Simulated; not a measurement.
Wanted: the native input for a run.

| Quantity | Value |
| --- | --- |
| Task | projected density of states |
| Functional | PBEsol |
| Potentials or basis | built-in PAW |
| Cutoff | 420 eV (not typed: the program's choice for these potentials) |
| k mesh | 8 × 6 × 3 |
| Occupations | fermi-dirac, width 0.05 eV |
| Spin | collinear spin, ferromagnetic start |
| Starting moments | [0.0, 0.0, 3.0, 3.0, 0.0, 0.0] μB |
| Hubbard terms | Cr d U = 2 eV |
| Hubbard projectors | ortho-atomic (the default) |
| Double counting | fll (the default) |

Crystal: CrSBr.

```
Br Cr S
1.0
     3.54046    0.00000    0.00000
     0.00000    4.75547    0.00000
     0.00000    0.00000    8.39404
Br Cr S
2 2 2
Cartesian
  1.7702 2.3777 2.8040
  0.0000 0.0000 5.5901
  0.0000 2.3777 1.0178
  1.7702 0.0000 7.3762
  0.0000 0.0000 0.5918
  1.7702 2.3777 7.8023
```

The cell is a database's computed one.

The input as run:

input.yaml

```yaml
crystal:
  lattice:
    - [3.54045614, 0.0, 0.0]
    - [0.0, 4.75547185, 0.0]
    - [0.0, 0.0, 8.39404235]
  atoms:
    - { symbol: Br, position: [0.5, 0.5, 0.33404214] }
    - { symbol: Br, position: [0.0, 0.0, 0.66595786] }
    - { symbol: Cr, position: [0.0, 0.5, 0.1212566], spin: 3.0 }
    - { symbol: Cr, position: [0.5, 0.0, 0.8787434], spin: 3.0 }
    - { symbol: S, position: [0.0, 0.0, 0.07049857] }
    - { symbol: S, position: [0.5, 0.5, 0.92950143] }
hamiltonian:
  xc: pbesol
  pseudopotentials: { kind: paw }
  hubbard: { sites: [{ species: Cr, l: d, u_eff: 2.0 }] }
magnetization:
  spin_polarized: true
kpoints:
  mp_grid: { grid: [8, 6, 3] }
scf:
  occupations: { method: fermi_dirac, width: 0.05 }
  n_extra_bands: 15
output:
  forces: true
  stress: true
  eigenvalues: true
  dos: { projected: true, de: 0.05, nscf_kmesh: { grid: [12, 9, 5] } }
```

Potentials or basis: built-in PAW.

Run with:

```bash
$ dft run input.yaml --threads 2 --pin off --max-ram 5632MiB --backend cpu --events-out ev --progress --plain --runs-dir out
```

Results of the run:

```
Pressure               : -1.4 GPa
Largest force          : 0.163 eV/Å
Band gap on the k mesh : 0.58 eV, direct
Net moment             : 6.00 μB per cell
Absolute moment        : 7.13 μB per cell
Site moments           : Br -0.04; Cr +2.84; S -0.17 μB
```

Caveat: the magnetic or orbital state may not be the lowest; odd divisions of the mesh miss points on the zone boundary, where band edges often lie, so the gap on the mesh can be too wide; only a ferromagnetic start was run, and an antiferromagnetic order may lie lower in energy; the PAW data sets come from PBE, with cores solved anew for the run's functional, which leaves a small shift of forces and pressure; the density of states is complete only up to the lowest level of the last band computed.

Wall time 54 s on 2 threads of Arm Neoverse V2, with other jobs on the host, peak memory 0.98 GiB.
